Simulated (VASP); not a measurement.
The system is InAg3.

```
In Ag
1.0
     4.14400    0.00000    0.00000
     0.00000    4.14400    0.00000
     0.00000    0.00000    4.14400
In Ag
1 3
Cartesian
  0.0000 0.0000 0.0000
  0.0000 2.0720 2.0720
  2.0720 0.0000 2.0720
  2.0720 2.0720 0.0000
```

| Item | Value |
| --- | --- |
| Program | VASP 6.6.1 |
| Task | relaxation of cell and atoms |
| Functional | PBE |
| Potentials or basis | VASP PAW PBE potentials, release 64 (In_d, Ag) |
| Cutoff | 600 eV |
| k mesh | 10 × 10 × 10 |
| Occupations | gaussian, width 0.1 eV |
| Spin | no spin polarisation |

At the start: pressure 6.1 GPa; volume 17.79 Å³/atom.

Question: How do energy, volume and symmetry change on relaxing?

Answer: Over 3 steps the energy falls by 20.8 meV/atom and the volume is 18.97 Å³/atom (+6.6 %); space group Pm-3m (No. 221, to 0.05 Å).

Step by step:
| step | energy change (eV) | largest force (eV/Å) | pressure (GPa) | volume (Å³) |
| --- | --- | --- | --- | --- |
| 1 | 0.0000 | 0.0000 | 6.10 | 71.16 |
| 2 | -0.0649 | 0.0000 | -2.31 | 78.37 |
| 3 | -0.0833 | 0.0000 | 0.03 | 75.88 |

Final structure:
```yaml
crystal:
  lattice:
    - [4.23351, 0.00000, 0.00000]
    - [0.00000, 4.23351, 0.00000]
    - [0.00000, 0.00000, 4.23351]
  atoms:
    - { symbol: In, position: [0.00000, 0.00000, 0.00000] }
    - { symbol: Ag, position: [0.00000, 0.50000, 0.50000] }
    - { symbol: Ag, position: [0.50000, 0.00000, 0.50000] }
    - { symbol: Ag, position: [0.50000, 0.50000, 0.00000] }
```

Run time: the PBE cell relaxation behind this (4 atoms in its input) took 4.5 min of wall time on one MPI rank of AMD EPYC 9R45 (Zen 5). The command was `mpirun -np 1 vasp_std > vasp.out`. The host was shared with other jobs.
